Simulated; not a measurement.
SnO:

```xyz
4
Lattice="3.8137 0.0000 0.0000 0.0000 3.8137 0.0000 0.0000 0.0000 4.8869" Properties=species:S:1:pos:R:3 pbc="T T T"
Sn    1.9068    0.0000    3.7367
Sn    0.0000    1.9068    1.1503
O     0.0000    0.0000    0.0000
O     1.9068    1.9068    0.0000
```

The cell is a database's computed one.

Base run:

```yaml
Program: an electronic-structure code
Functional: PBE
Potentials_or_basis: all-electron LAPW, scalar-relativistic
Cutoff: 318 eV
Density_cutoff: 1274 eV
Basis_error_allowed: 0.002 eV/atom
k_mesh: 7 × 7 × 6
Occupations: fermi-dirac, width 0.05 eV
Spin: no spin polarisation
```

Its results: band gap on the k mesh 0.37 eV, indirect (least direct gap 2.08 eV); pressure 3.6 GPa; largest force 0.367 eV/Å.

After a change of settings the same cell gave: band gap on the k mesh 0.15 eV, indirect (least direct gap 2.05 eV); pressure 3.6 GPa; largest force 0.377 eV/Å. Which change was it?
A. basis error allowed from 0.002 eV/atom to 0.001 eV/atom
B. k mesh from 7 × 7 × 6 to 4 × 4 × 4; occupations from fermi-dirac, width 0.05 eV to fermi-dirac, width 0.03 eV
C. functional from PBE to PBEsol
D. functional from PBE to r2SCAN

B.

Caveats: spin-orbit coupling is left out, which moves the levels of the heavy elements; the mesh misses the band edges, which the band path finds closer together (some runs).

Not every run made on this cell is shown here.

Run times: 8 timed runs behind this (inputs of 4 atoms) took 10 to 63 s of wall time each (median 21 s), on 2 threads of various Arm Neoverse and Intel Xeon processors. Among them: PBE single point (2 runs), 11 to 17 s each; PBEsol band structure, 20 s; PBE band structure, 23 s; r2SCAN band structure, 25 s. This isn't a like-for-like benchmark. The hosts were shared with other jobs. The program was a development build.
